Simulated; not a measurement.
Does relaxation matter for the field gradients of ZrO2?

Start: a COD entry (perhaps calculated rather than measured).

```cif
data_ZrO2
_symmetry_space_group_name_H-M 'P2_1/c'
_symmetry_Int_Tables_number 14
_cell_length_a 5.1487
_cell_length_b 5.2023
_cell_length_c 5.3231
_cell_angle_alpha 90.000
_cell_angle_beta 99.164
_cell_angle_gamma 90.000
loop_
_atom_site_label
_atom_site_type_symbol
_atom_site_symmetry_multiplicity
_atom_site_Wyckoff_symbol
_atom_site_fract_x
_atom_site_fract_y
_atom_site_fract_z
Zr Zr 4 e 0.2762 0.0397 0.2090
O5 O 4 e 0.4490 0.7559 0.4792
O9 O 4 e 0.0694 0.3315 0.3463
```

One atom of each set is listed.

Method: Kohn–Sham DFT, PBE, plane waves and PAW (field gradients read without the response of the frozen cores, which leaves them typically 4 to 6 % off), scalar-relativistic, 420 eV cutoff, Γ-centred 5×5×5 k-points, Fermi–Dirac smearing 0.02 eV.

The largest force at the start is 0.14 eV/Å. Relaxing the ions at fixed cell moves them by 0.030 Å at most (atom 10, O) and 0.020 Å rms.

```csv
site,moved (Å),first shell before,first shell after,V_zz before (10²¹ V/m²),η before
Zr,0.013,7 O at 2.05–2.27 Å,7 O at 2.05–2.26 Å,5.09,0.21
O5,0.010,4 Zr at 2.15–2.27 Å,4 Zr at 2.15–2.26 Å,1.07,0.59
O9,0.030,3 Zr at 2.05–2.16 Å,3 Zr at 2.05–2.17 Å,1.10,0.57
```

Task: How do the gradients change?

Result: 

```tsv
site	V_zz after	η after	change of V_zz
Zr	5.35	0.13	+0.26
O5	1.11	0.75	+0.04
O9	1.07	0.81	-0.03
```

The largest change of V_zz is on Zr, from 5.09 to 5.35. In per cent, |V_zz| changes by +5 on Zr, -2 to +4 on O (all sites that start above 0.5). Where |V_zz| stays above 0.1, η moves most on O9, from 0.57 to 0.81.

Without spin–orbit coupling (the program notes it for Zr) the gradients can shift by some per cent, and by up to a factor of two, as the program warns.
Before: At this cell the principal stresses reach 5 GPa in size with PBE, which can matter for small gradients.
After: At this cell the principal stresses reach 6 GPa in size with PBE, which can matter for small gradients.

Run times: of two timed runs behind this (inputs of 12 atoms), the shorter took 24 s of wall time and the longer 95 s, on one thread of Intel Xeon Platinum 8259CL (Skylake/Cascade Lake). Launch command: `dft run input.yaml --threads 1 --pin off --max-ram 3072MiB --backend cpu --events-out ev --progress --plain --runs-dir out`. The hosts were shared with other jobs. The program was a development build.
